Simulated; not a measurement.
Runs of the program on HfOs. It takes space group Pm-3m (No. 221, cubic). The conventional cell has a = 3.239 Å, b = 3.239 Å, c = 3.239 Å, α = 90.00°, β = 90.00°, γ = 90.00°. Os (site symmetry m-3m) has 8 Hf at 2.81 Å as nearest neighbours. Hf (site symmetry m-3m) has 8 Os at 2.81 Å as nearest neighbours.

```tsv
task	level	cell	cutoff (eV)	smearing	basis error allowed	gap on the mesh (eV)	pressure (GPa)
relaxation of cell and atoms	RPBE+D4	relaxed	-	methfessel-paxton 0.1 eV	0.001 eV/atom	-	0.0
single point	RPBE	as given	272	gaussian 0.1 eV	0.001 eV/atom	none	(a)
single point	PBE	atoms moved at random, drawn with an rms of 0.05 Å	277	fermi-dirac 0.05 eV	0.001 eV/atom	none	4.6
single point	LDA	as given	272	gaussian 0.1 eV	0.001 eV/atom	none	-8.5
```

Alike in all rows: potentials or basis all-electron LAPW, scalar-relativistic; no spin polarisation; k mesh 8 × 8 × 8.

Q: Fill in the values left out.

A: (a) 8.3.

A k mesh can miss the band edges, and the runs leave out spin-orbit coupling on Hf, Os.

A gap of «none» marks a metal or a gap under the smearing width.

Time and hardware: 4 timed runs behind this (inputs of 2 atoms) needed 21 s to 2.4 min of wall time each, on one thread of Intel Xeon Platinum 8488C (Sapphire Rapids) or Intel Xeon at 2.7 GHz. The hosts were shared, so the times are rough. The program was a development build.
